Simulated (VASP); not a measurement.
Al2O3:

```xyz
10
Lattice="2.3988 1.3849 4.4627 -2.3988 1.3849 4.4627 0.0000 -2.7699 4.4627" Properties=species:S:1:pos:R:3 pbc="T T T"
Al    0.0000    0.0000    9.2806
Al    0.0000    0.0000    4.1075
Al    0.0000    0.0000    6.6941
Al    0.0000    0.0000    0.0000
O    -0.6910   -1.2973    5.4640
O    -1.4690   -0.0502    7.9241
O     0.7780   -1.2471    7.9241
O    -0.7780    1.2471    5.4640
O     1.4690    0.0502    5.4640
O     0.6910    1.2973    7.9241
```

Measurements of this composition are mostly on another form, of space group No. 167.

| Property | Result |
| --- | --- |
| Program | VASP 6.6.1 |
| Task | relaxation of cell and atoms |
| Functional | revPBE |
| Dispersion | D3(BJ) |
| Potentials or basis | VASP PAW PBE potentials, release 64 (Al, O) |
| Cutoff | 600 eV |
| k mesh | 5 × 5 × 5 |
| Occupations | fermi-dirac, width 0.05 eV |
| Spin | no spin polarisation |

At the start: pressure 2.6 GPa; volume 8.90 Å³/atom.

Task: How do energy, volume and symmetry change on relaxing?

Result: Over 9 steps the energy falls by 2.1 meV/atom and the volume is 8.95 Å³/atom (+0.6 %); space group R-3 (No. 148, to 0.05 Å).

The path:
```csv
step,energy change (eV),largest force (eV/Å),pressure (GPa),volume (Å³)
1,0.0000,0.3400,2.63,88.96
2,-0.0046,0.1908,-3.27,90.85
3,-0.0173,0.0871,-0.59,89.96
4,-0.0202,0.0563,-0.22,89.69
5,-0.0206,0.0400,0.00,89.55
6,-0.0206,0.0385,0.01,89.53
7,-0.0210,0.0287,0.01,89.50
8,-0.0210,0.0232,0.00,89.49
9,-0.0211,0.0060,0.05,89.48
```

Final structure:
```xyz
10
Lattice="2.4069 1.3896 4.4587 -2.4069 1.3896 4.4587 0.0000 -2.7793 4.4587" Properties=species:S:1:pos:R:3 pbc="T T T"
Al    0.0000    0.0000    9.2867
Al    0.0000    0.0000    4.0895
Al    0.0000    0.0000    6.6881
Al    0.0000    0.0000    0.0000
O    -0.6947   -1.3092    5.4725
O    -1.4812   -0.0530    7.9037
O     0.7865   -1.2563    7.9037
O    -0.7865    1.2563    5.4725
O     1.4812    0.0530    5.4725
O     0.6947    1.3092    7.9037
```

Caveat: the PAW data sets were made with another functional, which shifts forces and pressure a little.

Cost: the revPBE+D3(BJ) cell relaxation behind this (10 atoms in its input) took 4.9 min of wall time on one MPI rank of AMD EPYC 9R45 (Zen 5). Launch command: `mpirun -np 1 vasp_std > vasp.out`. The host was shared with other jobs, which can slow a run.
